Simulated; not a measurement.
# PbO (Litharge): the effect of functional

Crystal: PbO (Litharge).

```
CELL_PARAMETERS angstrom
3.99000 0.00000 0.00000
0.00000 3.99000 0.00000
0.00000 0.00000 5.01000
ATOMIC_POSITIONS crystal
Pb 0.50000 0.00000 0.76000
Pb 0.00000 0.50000 0.24000
O 0.50000 0.50000 0.00000
O 0.00000 0.00000 0.00000
```

Alike in all runs:

```yaml
Program: an electronic-structure code
Task: band structure
Potentials_or_basis: all-electron LAPW, scalar-relativistic
Cutoff: 294 eV (chosen from the basis error)
Basis_error_allowed: 0.002 eV/atom
k_mesh: 7 × 7 × 6
Occupations: fermi-dirac, width 0.05 eV
Spin: no spin polarisation
```

```csv
functional,gap on the mesh (eV),pressure (GPa),largest force (eV/Å)
PBEsol,1.36,-0.9,0.33
LDA,?,?,?
r2SCAN,1.71,-0.3,0.40
```

**Question.** What does the run with functional LDA give?

**Answer.** gap on the mesh 1.38 eV; pressure -3.6 GPa; largest force 0.60 eV/Å.

Caveats: spin-orbit coupling is left out, which as a rule narrows the gap of such compounds by several tenths of an eV; the mesh misses the band edges, which the band path finds closer together.

The runs don't all hold the same shells in valence.

Runs at the PBE level aren't shown here.

Wall-clock times with 4 atoms in the input: LDA band structure, 33 s; PBEsol band structure, 34 s; r2SCAN band structure, 35 s. They ran on 2 threads of Arm Neoverse V2. The times give a sense of scale, and aren't a controlled comparison. The hosts were shared, and the program was a development build.
